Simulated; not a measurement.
**Two inputs for CdSe with sulfur replacing Se**

Cell: a supercell of CdSe (wurtzite type, P6_3mc) built from a structure deposited in the COD (the entry's cell lengths or inner coordinates differ somewhat from later room-temperature determinations), with all atoms left at the host's positions.

Space group P3m1 (No. 156); a = 8.6000, c = 14.0400 Å, γ = 120.00°.

| site | Wyckoff | site symmetry | x | y | z |
| --- | --- | --- | --- | --- | --- |
| Cd1 | 1a | 3m. | 0.0000 | 0.0000 | 0.0000 |
| Cd2 | 1a | 3m. | 0.0000 | 0.0000 | 0.5000 |
| Cd3 | 3d | .m. | 0.0000 | 0.5000 | 0.0000 |
| Cd4 | 3d | .m. | 0.0000 | 0.5000 | 0.5000 |
| Cd9 | 3d | .m. | 0.1667 | 0.8333 | 0.2500 |
| Cd10 | 3d | .m. | 0.1667 | 0.8333 | 0.7500 |
| Cd15 | 1c | 3m. | 0.6667 | 0.3333 | 0.2500 |
| Cd16 | 1c | 3m. | 0.6667 | 0.3333 | 0.7500 |
| S | 1a | 3m. | 0.0000 | 0.0000 | 0.1925 |
| Se18 | 1a | 3m. | 0.0000 | 0.0000 | 0.6925 |
| Se19 | 3d | .m. | 0.0000 | 0.5000 | 0.1925 |
| Se20 | 3d | .m. | 0.0000 | 0.5000 | 0.6925 |
| Se25 | 3d | .m. | 0.1667 | 0.8333 | 0.4425 |
| Se26 | 3d | .m. | 0.1667 | 0.8333 | 0.9425 |
| Se31 | 1c | 3m. | 0.6667 | 0.3333 | 0.4425 |
| Se32 | 1c | 3m. | 0.6667 | 0.3333 | 0.9425 |

One atom of each set is listed.

Reference run. All values are calculated (DFT, PBE, plane waves and PAW, scalar-relativistic, 420 eV cutoff, Γ-centred 3×3×2 k-points, Fermi–Dirac smearing 0.01 eV), not measured.

Problem. The input is changed as follows: `hamiltonian.xc`: pbe → pbesol. What happens to V_zz (10²¹ V/m²) and η?

Solution. 

```tsv
site	V_zz reference	η reference	V_zz changed	η changed
Cd1	4.36	0.00	4.23	0.00
Cd2	3.04	0.00	2.97	0.00
Cd3	3.02	0.00	2.95	0.00
Cd4	3.04	0.00	2.96	0.00
Cd9	2.62	0.63	2.56	0.61
Cd10	3.05	0.00	2.97	0.00
Cd15	3.05	0.00	2.98	0.00
Cd16	3.01	0.00	2.94	0.00
S	-0.90	0.00	-0.87	0.00
Se19	-1.68	0.39	-1.61	0.39
Se26	-1.43	0.13	-1.37	0.13
Se31	-1.51	0.00	-1.45	0.00
```

The largest change of V_zz is on Cd1, from 4.36 to 4.23. In per cent, |V_zz| changes by -3 to -2 on Cd, -3 on S, -4 on Se (all sites that start above 0.5). The table leaves out 4 of the 16 sites, with |V_zz| up to 1.54; their tensors move by 0.07 at most along any direction. The statements above cover all sites. SCF iterations: 8 and 9.

On the reference run: The defect repeats with the cell of 32 atoms, so it feels its images: sites between two images don't show the values beside a lone defect, and zeros or small values of η there can come from the images' arrangement. Cd and Se carry a gradient in the pure host already, so the values there aren't the defect's effect alone. Without spin–orbit coupling (the program notes it for Cd) the gradients can shift by some per cent, and by up to a factor of two as the program warns. With a gap of 0.7 eV on this mesh, small gradients can still move by 0.1 × 10²¹ V/m² or more as the k-mesh gets denser. The neighbours have not yet relaxed around the defect (largest force 0.66 eV/Å), and relaxing can change the values around it severalfold.

Timing: two timed runs behind this (inputs of 32 atoms) took 1.7 min of wall time each, on 4 threads of Arm Neoverse V1. Launch command: `dft run input.yaml --threads 4 --pin off --max-ram 8192MiB --backend cpu --events-out ev --progress --plain --runs-dir out`. The machines were shared with other jobs. The program was a development build.
